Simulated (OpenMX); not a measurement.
# InAs (F-43m) in OpenMX: relaxation of cell and atoms with LDA

Aim: the relaxation of cell and atoms of InAs with LDA.

Everything below comes from runs of OpenMX 3.8.5. Logs are shortened: lines on timing, memory, paths and dates and some standing lists are left out, and cuts for length are marked.

### Step 1. The crystal as given

Symmetry: F-43m, No. 216, cubic system. Conventional cell: a = 6.036 Å, b = 6.036 Å, c = 6.036 Å, α = 90.00°, β = 90.00°, γ = 90.00°. Around In (site symmetry -43m) lie 4 As at 2.61 Å. As (site symmetry -43m) is surrounded by 4 In at 2.61 Å.

### Step 2. Relaxation of cell and atoms, LDA, collinear spin, ferromagnetic start

InAs.dat reads:

```
System.CurrrentDirectory             ./
System.Name                          InAs
DATA.PATH                            ./DFT_DATA13
level.of.stdout                      1
level.of.fileout                     0
Species.Number                       2
<Definition.of.Atomic.Species
  In  In7.0-s3p2d1           In_CA13
  As  As7.0-s3p2d1           As_CA13
Definition.of.Atomic.Species>

Atoms.Number                         2
Atoms.SpeciesAndCoordinates.Unit     AU
<Atoms.SpeciesAndCoordinates
    1  In    0.0000000000    0.0000000000    0.0000000000   6.750  6.250
    2  As    8.5547901662    8.5547901662    8.5547901662   7.500  7.500
Atoms.SpeciesAndCoordinates>

Atoms.UnitVectors.Unit               AU
<Atoms.UnitVectors
     0.0000000000    5.7031934441    5.7031934441
     5.7031934441    0.0000000000    5.7031934441
     5.7031934441    5.7031934441    0.0000000000
Atoms.UnitVectors>

scf.XcType                           LSDA-CA
scf.SpinPolarization                 on
scf.ElectronicTemperature            580.226
scf.energycutoff                     500.0
scf.maxIter                          100
scf.EigenvalueSolver                 band
scf.Kgrid                            7 7 7
scf.Mixing.Type                      rmm-diisk
scf.Init.Mixing.Weight               0.05
scf.Min.Mixing.Weight                0.001
scf.Max.Mixing.Weight                0.3
scf.Mixing.History                   25
scf.Mixing.StartPulay                8
scf.criterion                        1.0e-8
MD.Type                              RFC5
MD.maxIter                           30
MD.Opt.criterion                     1.0e-3
MD.Opt.DIIS.History                  3
MD.Opt.StartDIIS                     7
MD.Opt.EveryDIIS                     200
```

Potentials or basis: OpenMX 2013 LDA set, In7.0-s3p2d1, As7.0-s3p2d1, grid cutoff 500 Ry.

On the command line:

```bash
$ openmx InAs.dat -nt 1 > InAs.std
```

InAs.out:

```text
Required cutoff energy (Ryd) for 3D-grids = 506.9235
      Used cutoff energy (Ryd) for 3D-grids = 506.9233, 506.9236, 506.9235
  Num. of grids of a-, b-, and c-axes = 48, 48, 48

  Num.Grid1.    48
  Num.Grid2.    48
  Num.Grid3.    48

  Cell_Volume =    388.500798957904 (Bohr^3)
  GridVol     =      0.003512919551 (Bohr^3)
  Cell vectors (bohr) of the grid cell (gtv)
    gtv_a = -0.000553850703,  0.120378938155,  0.120378939107
    gtv_b =  0.120378905857, -0.000553843277,  0.120378899425
    gtv_c =  0.120378924316,  0.120378916932, -0.000553844255
    |gtv_a| =  0.170242428561
    |gtv_b| =  0.170242377640
    |gtv_c| =  0.170242403075

***********************************************************

***********************************************************
                  SCF history at MD= 1
***********************************************************

   SCF=   1  NormRD=  1.000000000000  Uele= -24.463140468764
   SCF=   2  NormRD=  1.468830799688  Uele= -24.446695620356
   SCF=   3  NormRD=  1.441209308758  Uele= -24.443271565584
   SCF=   4  NormRD=  0.948789715707  Uele= -24.383011695981
   SCF=   5  NormRD=  0.659951338483  Uele= -24.389971335855
   SCF=   6  NormRD=  0.469563222962  Uele= -24.413902888161
   SCF=   7  NormRD=  0.337037375064  Uele= -24.437712805017
   SCF=   8  NormRD=  0.169863742870  Uele= -24.456728206820
   SCF=   9  NormRD=  0.020734151175  Uele= -24.504800105029
   SCF=  10  NormRD=  0.011311212528  Uele= -24.503145061001
   SCF=  11  NormRD=  0.002535940906  Uele= -24.499549354638
   SCF=  12  NormRD=  0.000597744389  Uele= -24.500160670575
   SCF=  13  NormRD=  0.000048511043  Uele= -24.499986186536
   SCF=  14  NormRD=  0.000025379652  Uele= -24.500000354946
   SCF=  15  NormRD=  0.000011357024  Uele= -24.499999847828
   SCF=  16  NormRD=  0.000003387693  Uele= -24.499999866513
   SCF=  17  NormRD=  0.000000005141  Uele= -24.499999873705
[... 7 lines left out ...]
  Ukin.        146.721231099541
  UH0.       -1468.980096198143
  UH1.           0.007953487122
  Una.        -138.040231385701
  Unl.          -6.375437816943
  Uxc0.        -12.832252538172
  Uxc1.        -12.832252538248
  Ucore.      1328.764940097172
  Uhub.          0.000000000000
  Ucs.           0.000000000000
  Uzs.           0.000000000000
  Uzo.           0.000000000000
  Uef.           0.000000000000
  UvdW           0.000000000000
  Utot.       -163.566145793372

  Note:
[... 19 lines left out ...]
  (see also PRB 72, 045121(2005) for the energy contributions)

  Chemical potential (Hartree)      -0.175840743023

***********************************************************
                  SCF history at MD= 2
***********************************************************

   SCF=   1  NormRD=  1.000000000000  Uele= -24.495565173640
   SCF=   2  NormRD=  0.001896657349  Uele= -24.496176447671
   SCF=   3  NormRD=  0.000838542810  Uele= -24.496427353164
   SCF=   4  NormRD=  0.000190419472  Uele= -24.496512076208
   SCF=   5  NormRD=  0.000010008741  Uele= -24.496633407278
   SCF=   6  NormRD=  0.000001213247  Uele= -24.496630959806
   SCF=   7  NormRD=  0.000000119705  Uele= -24.496630368149
   SCF=   8  NormRD=  0.000000006973  Uele= -24.496630395308
   SCF=   9  NormRD=  0.000000000616  Uele= -24.496630401216

***********************************************************
        Total energy (Hartree) at MD = 2
***********************************************************
[... 270 lines left out ...]
  Ukin.        146.683821830754
  UH0.       -1115.506382253020
  UH1.           0.007898698020
  Una.        -137.930926633402
  Unl.          -6.408786589595
  Uxc0.        -12.818950010235
  Uxc1.        -12.818950010235
  Ucore.       975.225377706889
  Uhub.          0.000000000000
  Ucs.           0.000000000000
  Uzs.           0.000000000000
  Uzo.           0.000000000000
  Uef.           0.000000000000
  UvdW           0.000000000000
  Utot.       -163.566897260823

  Chemical potential (Hartree)      -0.176849146487

***********************************************************
           Eigenvalues (Hartree) of SCF KS-eq.
***********************************************************

   Chemical Potential (Hatree) =  -0.17684914648733
   Number of States            =  28.00000000000002
   Eigenvalues
              Up-spin           Down-spin

   kloop=0
   k1=  -0.42857 k2=  -0.42857 k3=  -0.42857

    1   -1.45979779280028  -1.45979779280028
    2   -1.45979777849027  -1.45979777849027
    3   -1.45947506645850  -1.45947506645850
    4   -1.45922339341259  -1.45922339341260
    5   -1.45922338219804  -1.45922338219804
    6   -0.70799134624513  -0.70799134624513
[... 13 lines left out ...]
   20    0.46202368014702   0.46202368014702
   21    0.76614191397280   0.76614191397280
   [... 7 higher levels ...]

   kloop=1
   k1=  -0.42857 k2=  -0.42857 k3=  -0.28571

    1   -1.45977190619272  -1.45977190619271
    2   -1.45976542026077  -1.45976542026077
    3   -1.45950651560977  -1.45950651560976
    4   -1.45927463510347  -1.45927463510347
    5   -1.45918505624145  -1.45918505624145
    6   -0.70819591095599  -0.70819591095599
[... 13 lines left out ...]
   20    0.47218497630624   0.47218497630625
   21    0.70312319875725   0.70312319875725
   [... 7 higher levels ...]

   [... 169 further k-points ...]

   kloop=171
   k1=   0.00000 k2=  -0.00000 k3=   0.00000

    1   -1.45981525025878  -1.45981525025878
    2   -1.45981523334454  -1.45981523334454
    3   -1.45972216706839  -1.45972216706839
    4   -1.45943373262835  -1.45943373262835
    5   -1.45943371868475  -1.45943371868475
    6   -0.70430204586233  -0.70430204586233
[... 13 lines left out ...]
   20    0.79342156368220   0.79342156368221
   21    0.97374245655983   0.97374245655984
   [... 7 higher levels ...]

***********************************************************
                History of cell optimization
***********************************************************

  MD_iter   SD_scaling     |Maximum grad|     Maximum step        Utot
                           (Hartree/Bohr)        (Ang)         (Hartree)

    1       1.25981728       0.00300249       0.00200166    -163.56614579
    2       1.25981728       0.00270695       0.00180463    -163.56624112
    3       1.25981728       0.00243072       0.00162048    -163.56632342
    4       1.25981728       0.00219948       0.00146632    -163.56639403
    5       3.14954321       0.00200399       0.00333999    -163.56645591
    6       3.14954321       0.00179807       0.00299678    -163.56658581
    7       3.14954321       0.00161526       0.00665398    -163.56667443
    8       3.14954321       0.00125801       0.03960103    -163.56675571
    9       3.14954321       0.00026195       0.00000000    -163.56689726

***********************************************************
                   Mulliken populations
***********************************************************

  Total spin moment (muB)   0.000000000

                    Up spin      Down spin     Sum           Diff
      1   In      6.378140472  6.378140472  12.756280944  -0.000000000
      2   As      7.621859528  7.621859528  15.243719056   0.000000000

 Sum of MulP: up   =    14.00000 down          =    14.00000
              total=    28.00000 ideal(neutral)=    28.00000

  Decomposed Mulliken populations

    1   In          Up spin      Down spin     Sum           Diff
            multiple
  s           0    0.691041354  0.691041354   1.382082708  -0.000000000
   sum over m      0.691041354  0.691041354   1.382082708  -0.000000000
  s           1    0.002687859  0.002687859   0.005375717  -0.000000000
   sum over m      0.002687859  0.002687859   0.005375717  -0.000000000
  s           2   -0.000632793 -0.000632793  -0.001265586  -0.000000000
   sum over m     -0.000632793 -0.000632793  -0.001265586  -0.000000000
   sum over m+mul  0.693096419  0.693096419   1.386192839  -0.000000000
  px          0    0.240120512  0.240120512   0.480241023  -0.000000000
  py          0    0.240120668  0.240120668   0.480241336  -0.000000000
  pz          0    0.240120699  0.240120699   0.480241398  -0.000000000
   sum over m      0.720361878  0.720361878   1.440723757  -0.000000000
  px          1   -0.009062322 -0.009062322  -0.018124644  -0.000000000
  py          1   -0.009062284 -0.009062284  -0.018124568  -0.000000000
  pz          1   -0.009062281 -0.009062281  -0.018124563  -0.000000000
   sum over m     -0.027186888 -0.027186888  -0.054373775  -0.000000000
   sum over m+mul  0.693174991  0.693174991   1.386349982  -0.000000000
  d3z^2-r^2   0    0.999126251  0.999126251   1.998252501   0.000000000
  dx^2-y^2    0    0.999126249  0.999126249   1.998252499   0.000000000
  dxy         0    0.997872188  0.997872188   1.995744376   0.000000000
  dxz         0    0.997872188  0.997872188   1.995744376   0.000000000
  dyz         0    0.997872186  0.997872186   1.995744373   0.000000000
   sum over m      4.991869062  4.991869062   9.983738124   0.000000000
   sum over m+mul  4.991869062  4.991869062   9.983738124   0.000000000

    2   As          Up spin      Down spin     Sum           Diff
            multiple
  s           0    0.897946885  0.897946885   1.795893769   0.000000000
   sum over m      0.897946885  0.897946885   1.795893769   0.000000000
  s           1   -0.001126337 -0.001126337  -0.002252674   0.000000000
   sum over m     -0.001126337 -0.001126337  -0.002252674   0.000000000
  s           2    0.001440807  0.001440807   0.002881615   0.000000000
   sum over m      0.001440807  0.001440807   0.002881615   0.000000000
   sum over m+mul  0.898261355  0.898261355   1.796522710   0.000000000
  px          0    0.588602176  0.588602176   1.177204352  -0.000000000
  py          0    0.588602462  0.588602462   1.177204924   0.000000000
  pz          0    0.588602463  0.588602463   1.177204925  -0.000000000
   sum over m      1.765807101  1.765807101   3.531614201  -0.000000000
  px          1   -0.013856066 -0.013856066  -0.027712133   0.000000000
  py          1   -0.013856020 -0.013856020  -0.027712041   0.000000000
  pz          1   -0.013856010 -0.013856010  -0.027712021  -0.000000000
   sum over m     -0.041568097 -0.041568097  -0.083136195   0.000000000
   sum over m+mul  1.724239003  1.724239003   3.448478007  -0.000000000
  d3z^2-r^2   0    0.999941493  0.999941493   1.999882986   0.000000000
  dx^2-y^2    0    0.999941493  0.999941493   1.999882986   0.000000000
  dxy         0    0.999825395  0.999825395   1.999650789   0.000000000
  dxz         0    0.999825395  0.999825395   1.999650789   0.000000000
  dyz         0    0.999825394  0.999825394   1.999650789  -0.000000000
   sum over m      4.999359170  4.999359170   9.998718340   0.000000000
   sum over m+mul  4.999359170  4.999359170   9.998718340   0.000000000

***********************************************************
    Cell vectors (Ang.) and derivatives of total energy
             with respect to them (Hartree/Bohr)
***********************************************************

 a1 =  -0.01407    3.05769    3.05769   dE/da1 =  -0.00026    0.00001    0.00001
 a2 =   3.05769   -0.01407    3.05769   dE/da2 =   0.00001   -0.00026    0.00001
 a3 =   3.05769    3.05769   -0.01407   dE/da3 =   0.00001    0.00001   -0.00026

***********************************************************
       xyz-coordinates (Ang) and forces (Hartree/Bohr)
***********************************************************

<coordinates.forces
  2
    1    In     0.01543   0.01543   0.01543  -0.000014264469 -0.000014239430 -0.000014242872
    2    As     4.58493   4.58493   4.58493   0.000024950657  0.000024912162  0.000024935958
coordinates.forces>

***********************************************************
       Fractional coordinates of the final structure
***********************************************************

     1     In     0.00252913170973   0.00252903604687   0.00252893449454
     2     As     0.75146688388137   0.75146678878214   0.75146669575062
```

Run time: 6.1 min. Hardware: 1 thread of Arm Neoverse V1, shared host; peak memory 0.89 GiB.

Results:

```
Free energy                            : -4450.8827 eV
Relaxed volume                         : 28.79 Å³/atom
Relaxed cell                           : a = 4.324 Å, b = 4.324 Å, c = 4.324 Å, α = 60.30°, β = 60.30°, γ = 60.30°
Space group after relaxing (to 0.05 Å) : F-43m (No. 216)
Energy gained by relaxing              : 10.2 meV/atom
Ionic steps                            : 9
Pressure after relaxing                : 0.0 GPa
Band gap on the k mesh                 : none (metal or under the smearing width)
Net moment                             : 0.00 μB per cell
Mulliken charges                       : In +0.24; As -0.24 e
```

Step by step:
```csv
step,energy change (eV),largest force (eV/Å),pressure (GPa),volume (Å³)
1,0.0000,0.0000,2.72,54.98
2,-0.0026,0.0133,2.54,55.14
3,-0.0048,0.0294,2.36,55.29
4,-0.0068,0.0535,2.21,55.43
5,-0.0084,0.0847,2.07,55.56
6,-0.0120,0.0927,1.74,55.87
7,-0.0144,0.0482,1.44,56.12
8,-0.0166,0.0232,1.12,56.40
9,-0.0204,0.0017,-0.01,57.57
```

Final structure:
```
CELL_PARAMETERS angstrom
-0.01407 3.05769 3.05769
3.05769 -0.01407 3.05769
3.05769 3.05769 -0.01407
ATOMIC_POSITIONS crystal
In 0.00253 0.00253 0.00253
As 0.75147 0.75147 0.75147
```

Caveat: the basis has few d functions beyond the semicore shells, which can make volumes several per cent too large; Mulliken charges move with the basis; volumes in these bases differ from converged ones by about 1 %, for some elements by several; the energies along the path lack the entropy term of the smearing; the basis of atomic orbitals isn't converged, which shifts pressures, moduli and gaps.
